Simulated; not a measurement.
The system is MnO.

```
Mn O
1.0
     0.00000    2.22200    2.22200
     2.22200    0.00000    2.22200
     2.22200    2.22200    0.00000
Mn O
1 1
Direct
  0.00000 0.00000 0.00000
  0.50000 0.50000 0.50000
```

A run of the program on this cell left the log below. Logs are shortened: lines on timing, memory, paths and dates and some standing lists are left out, and cuts for length are marked.

```text
Warning: output.stress: scf.convergence.dr2_threshold = 1e-7 eV (the SCF's general default) is looser than the 2e-10 eV advised for a printed stress (1e-10 eV for each atom of the cell: 2). What an SCF threshold leaves in a stress goes as its square root, and in the free energy as the threshold itself, and one threshold admits the most on a small cell: of the crystals measured, under no hybrid functional and no lock of the moments, on runs that ended without the residual-converged pass, on stresses that held no estimate of that error, the worst erred by over 100 MPa in a component at 1e-7 eV an atom and by under 5 at 1e-10. Set scf.convergence.dr2_threshold to 2e-10 eV or tighter. The threshold is an SCF's pass mark: one that does not reach it within its budget of iterations ends unconverged, or closes short of it on a stop that the run arms, and scf.convergence.dr2_threshold's page says what that costs each kind of run
Warning: RAYON_NUM_THREADS=2 ignored (pool sized by the plan → 2); use --threads N
Engine: dft, aarch64-unknown-linux-gnu
Pseudopotentials: kind: paw
Pseudopotential: Mn, paw, valence charge 15, recommended cutoff 420 eV (normal), Mn.paw
Pseudopotential: O, paw, valence charge 6, recommended cutoff 420 eV (normal), O.paw
Functional definition: PBE
  parameter kappa = 0.804
  parameter beta = 0.06672455060314922
  exchange = pbe_x(kappa = kappa, mu = beta*pi^2/3)
  correlation = pbe_c(beta = beta)
Crystal: 2 atoms, lattice volume = 21.941 Å³
Basis set: ecut = 420 eV, 411 PW (Γ), exchange–correlation on 48×48×48 points (8 copies of the dense FFT grid, shifted against one another)
Bands: 19, of which v1, the nominal top of the filled ones, is band 11 counted from 1 (10 counted from 0)
Symmetry: 48 space group operations
Space group: Fm-3m (ITA 225), of the structure as read, at distance tolerance 2.8e-5 Å
Magnetic group: BNS 225.116 (UNI 1618), of the structure as read, at distance tolerance 2.8e-5 Å
k-points: 35 of 729
Non-local potential: Mn, projectors of the file, l = 0: 3, l = 1: 2, l = 2: 3, l = 3: 1
Non-local potential: O, projectors of the file, l = 0: 2, l = 1: 2, l = 2: 1
PAW form: soft (Blöchl's): semilocal exchange-correlation on the pseudo side does not see the compensation charge
PAW one-centre angular grid: Mn, 590 points (default); XC on 64 Gauss nodes
PAW one-centre angular grid: O, 110 points (default); XC on 64 Gauss nodes
Initial density: superposition of atomic densities (chi_scale 0.1, normalization cell, long waves kept (reshape's long-wave potential 0.00 eV rms))
Starting moments: Σ|m| = 8 μB on 1 of 2 sites
Initial wavefunctions: pseudopotential atomic-orbital guess
Functional: x = pbe(κ = 0.804, μ = 0.2195149727645171), c = pbe(β = 0.06672455060314922)
SCF iter   1: F=—  HF=-4450.583303 eV  |F-HF|=—  |Δ(HF+E_count)|=         —  Δρ=3.45e-1 (↑1.49e-1 ↓3.45e-1)  dr2=9.02e0  dr2_m=1.22e1  M=8.000 μB ∫|m|=8.000 μB  β_m=0.30  ethr=3.10e-3  ⟨swp⟩=4.0  Hψ=5157  notcnv=0
[... 16 lines left out ...]
Per-site moments (μB) at R_I (Å): [(4.534582221343207, 0.9165751361250001), (1.8626944455997734, 0.9165751361250001)]
Free energy (F): -4452.070997 eV
Harris-Foulkes:  -4452.070997 eV  (|F-HF|=1.33e-9)
Internal energy: -4452.054603 eV  (E = F + TS)
E sigma→0 (E₀):  -4452.062800 eV
Entropy (-TS):   -0.016394 eV (-8.197 meV/atom)
Fermi energy:    14.270055 (↑ 20.175146, ↓ 8.364963) eV
--- Per-component energies (eV) ---
  E_band       = -241.835699
  E_kinetic    = 478.945053
  E_local      = -2215.184368  (includes V_loc(G=0)·N_el)
  E_nonlocal   = 306.958170
  E_hartree    = 882.837481
  E_xc         = -185.841346
  E_vxc        = -237.657284  (∫ρ·V_xc dr)
  E_paw        = -1463.264648  (= ΣΔE_a)
  E_vpaw       = -340.571964  (= ΣTr[D̂ρ^β])
  E_aug_tail   = 0.002312  (compensation charges beyond the density's cutoff)
  E_ewald      = -2256.507257
  E_smearing   = -0.016394  (= −TS)
  E_closure    = -0.000000  (closes the sum)
  Σ components = -4452.070997   (vs F -4452.070997, Δ=0.00e0)
--- Forces (eV/Å), atoms counted from 1 ---
  atom   1  Mn    -0.00000000    -0.00000000     0.00000000
  atom   2  O      0.00000000     0.00000000     0.00000000
  max |Σ_I F_I| component: 7.76e-30 eV/Å
--- Stress (GPa, compression-positive) ---
      119.747699      -0.000000      -0.000000
       -0.000000     119.747699      -0.000000
        0.000000      -0.000000     119.747699
  P = ⅓ Tr σ = 119.7477 GPa (1197.477 kbar)
--- Band table (eV; the first three rows and the last of 70) ---
  k-point 0 ↑: bands = ["-67.9501", "-36.6887", "-36.6887", "-36.6887", "-9.8073", "6.5303", "6.5303", "6.5303", "10.3006", "10.3006", "10.3006", "10.7700", "10.7700", "11.4648", "26.3602", "28.8902", "28.8902", "28.8902", "32.3489"]
  k-point 1 ↑: bands = ["-67.9493", "-36.6969", "-36.6897", "-36.6897", "-9.7240", "5.9702", "6.3212", "6.3212", "10.3791", "10.4112", "10.4112", "11.0286", "11.0286", "12.0759", "25.1478", "28.4412", "28.4412", "29.0628", "31.6268"]
  k-point 2 ↑: bands = ["-67.9473", "-36.7176", "-36.6923", "-36.6923", "-9.5062", "4.8685", "5.8753", "5.8753", "10.5805", "10.6814", "10.6814", "11.6275", "11.6275", "13.3851", "22.8826", "27.0289", "27.0289", "29.5812", "31.6753"]
  k-point 34 ↓: bands = ["-62.7565", "-31.6390", "-31.6292", "-31.6116", "-5.7778", "7.4707", "7.9228", "8.2195", "15.1185", "15.6402", "16.2614", "16.4940", "16.9788", "22.6504", "23.6418", "24.2452", "27.1205", "33.3519", "34.7812"]
```

Write the input and the command behind it.

Single point with PBE, collinear spin, ferromagnetic start. The files as run (others can give the same):

input.yaml
```yaml
crystal:
  lattice:
    - [0.0, 2.22200033, 2.22200033]
    - [2.22200033, 0.0, 2.22200033]
    - [2.22200033, 2.22200033, 0.0]
  atoms:
    - { symbol: Mn, position: [0.0, 0.0, 0.0], spin: 8.0 }
    - { symbol: O, position: [0.5, 0.5, 0.5] }
hamiltonian:
  xc: pbe
  pseudopotentials: { kind: paw }
magnetization:
  spin_polarized: true
  initial_magnetization: 8.0
  spin_locking: { lock_magnetization: hard }
kpoints:
  mp_grid: { grid: [9, 9, 9] }
scf:
  occupations: { method: fermi_dirac, width: 0.05 }
  lower_state_search: "off"
output:
  forces: true
  stress: true
  eigenvalues: true
  write_density: true
  write_potential: true
  elf: true
  volumetric_format: npy
```

Potentials or basis: built-in PAW.
Command:
```console
$ dft run input.yaml --threads 2 --pin off --max-ram 5632MiB --backend cpu --events-out ev --progress --plain --runs-dir out
```

Caveat: the pressure on the cell as given is tens of GPa; the pressure holds a Pulay correction of +0.6 GPa for the finite cutoff; the total moment is fixed, so each spin has its own Fermi level; a cell with one magnetic atom can't hold antiferromagnetic order, which such compounds often take; the thresholds are loose for stress.

The PBE single point behind this (2 atoms in its input) took 1.5 s of wall time on 2 threads of Arm Neoverse V2, with a peak memory of 0.28 GiB. The host was shared, and the program was a development build.
